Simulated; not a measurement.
# TiPd$_{3}$: what symmetry allows forces and stress to be

```
Ti Pd
1.0
     3.90702    0.00000    0.00000
     0.00000    3.79242    0.00000
     0.00000    0.00000    3.90702
Ti Pd
1 3
Direct
  0.00000 0.04356 0.00000
  0.00000 0.47954 0.50000
  0.50000 0.99735 0.50000
  0.50000 0.47954 0.00000
```

Level of theory: DFT PBE, scalar-relativistic, plane waves, PAW.

Cutoff 420 eV; k points 10×10×10 on the computed 4-atom cell (Γ-centred); Gaussian smearing, width 0.10 eV; no spin polarisation.

This distorted cell has space group P4mm, with 8 operations.

**Question.** Without a calculation: in which directions can each atom feel a force?

**Answer.** A force must be left unchanged by every operation that keeps its atom in place, so it lies in the space that those operations leave fixed. Atoms that the group maps onto each other feel forces of one size.
```json
{"atom": "Ti1", "site symmetry": "4mm", "operations at the site": "8", "equivalent to atom": "1", "allowed force (Cartesian)": "along (0.00, 1.00, 0.00)"}
{"atom": "Pd2", "site symmetry": "2mm.", "operations at the site": "4", "equivalent to atom": "2", "allowed force (Cartesian)": "along (0.00, 1.00, 0.00)"}
{"atom": "Pd3", "site symmetry": "4mm", "operations at the site": "8", "equivalent to atom": "3", "allowed force (Cartesian)": "along (0.00, 1.00, 0.00)"}
{"atom": "Pd4", "site symmetry": "2mm.", "operations at the site": "4", "equivalent to atom": "2", "allowed force (Cartesian)": "along (0.00, 1.00, 0.00)"}
```

That leaves 3 independent force components of 12, tied by 1 condition that the forces sum to zero, so 2 remain. A relaxation in this cell that keeps the symmetry moves the atoms in these directions alone.

**Question.** And the stress tensor?

**Answer.** It must be invariant under the point group, which leaves 2 independent components: yz, xz, xy vanish; xx = zz.

**Question.** Do the computed values obey this?

**Answer.** Yes. Forces (eV/Å):
```
Ti1  0.000 -1.160  0.000
Pd2  0.000  0.987  0.000
Pd3  0.000 -0.814  0.000
Pd4  0.000  0.987  0.000
```

Stress (GPa, compression positive, xx yy zz yz xz xy): 9.87 13.95 9.87 0.00 0.00 0.00. The program imposes the same operations on density, forces and stress, so this confirms the analysis and is no independent test of the calculation.

Time and hardware: the PBE single point behind this (4 atoms in its input) took 6.9 s on one thread (processor not recorded). The program was a development build.
